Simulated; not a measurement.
The system is CsH.

```
CELL_PARAMETERS angstrom
0.00000 3.18800 3.18800
3.18800 0.00000 3.18800
3.18800 3.18800 0.00000
ATOMIC_POSITIONS crystal
Cs 0.00000 0.00000 0.00000
H 0.50000 0.50000 0.50000
```

* Program: an electronic-structure code
* Task: single point
* Functional: PBE
* Potentials or basis: all-electron LAPW, scalar-relativistic
* Cutoff: 100 eV (chosen from the basis error)
* Basis error allowed: 0.001 eV/atom
* k mesh: 7 × 7 × 7
* Occupations: fermi-dirac, width 0.05 eV
* Spin: no spin polarisation

On this cell: pressure 0.3 GPa; largest force zero by symmetry; band gap on the k mesh 2.57 eV, direct.

The same run follows on a disturbed copy (atoms moved at random, drawn with an rms of 0.05 Å):

```
Cs H
1.0
     0.00000    3.18800    3.18800
     3.18800    0.00000    3.18800
     3.18800    3.18800    0.00000
Cs H
1 1
Cartesian
  0.0377 0.0137 0.0373
  3.1863 3.2180 3.1716
```

**Question.** What does the disturbed cell give?

**Answer.** The energy moves by +0.6 meV/atom; pressure 0.3 GPa; largest force 0.035 eV/Å; band gap on the k mesh 2.57 eV, direct.

Forces in eV/Å, atoms in the order of the input:
```
Cs  -0.020  0.008 -0.027
H    0.020 -0.008  0.027
```

Caveats: spin-orbit coupling is left out, which moves the levels of the heavy elements; an odd mesh through Γ misses points on the zone boundary, where band edges often lie.

Of two timed runs behind this (PBE single point; inputs of 2 atoms), the shorter needed 2.8 s of wall time and the longer 16 s, on one thread of Intel Xeon Platinum 8488C (Sapphire Rapids). Launch command: `dft run input.yaml --threads 1 --pin off --max-ram 3072MiB --backend cpu --events-out ev --progress --plain --runs-dir out`. The hosts were shared, and the program was a development build.
